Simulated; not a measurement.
Crystal: InP.

```
In P
1.0
     4.16811    0.00000    0.00000
    -2.08406    3.60969    0.00000
     0.00000    0.00000    6.83999
In P
2 2
Direct
  0.33333 0.66667 0.00020
  0.66667 0.33333 0.50020
  0.33333 0.66667 0.37480
  0.66667 0.33333 0.87480
```

Measurements of this composition are mostly on another form, of space group No. 216.

Base run:

```yaml
Program: an electronic-structure code
Functional: revPBE
Potentials_or_basis: built-in PAW
Cutoff: "420 eV (not typed: the program's choice for these potentials)"
k_mesh: 7 × 7 × 4
Occupations: fermi-dirac, width 0.05 eV
Spin: no spin polarisation
```

Its results: band gap on the k mesh 0.76 eV, direct; pressure 3.0 GPa.

Task: After a change of settings the same cell gave: band gap on the k mesh 0.56 eV, direct; pressure -0.9 GPa. Which change was it?
A. functional from revPBE to PBEsol
B. functional from revPBE to r2SCAN; cutoff from 420 eV (not typed: the program's choice for these potentials) to 500 eV (not typed: the program's choice for these potentials)
C. functional from revPBE to BLYP
D. functional from revPBE to LDA

Result: A.

PBEsol binds more tightly than revPBE, so the same cell stands under less pressure.

Caveats: spin-orbit coupling is left out, which moves the levels of the heavy elements; the PAW data sets come from PBE, with cores solved anew for the run's functional, which leaves a small shift of forces and pressure.

Runs at the PBE level aren't shown here.

Wall time of the runs with 4 atoms in the input: BLYP band structure, 11 s; revPBE band structure, 13 s; LDA band structure, 14 s; PBEsol band structure, 15 s; r2SCAN band structure, 19 s. They ran on 2 threads of Intel Xeon at 2.7 GHz. The times give a sense of scale, and aren't a controlled comparison. The hosts were shared, so the times are rough. The program was a development build.
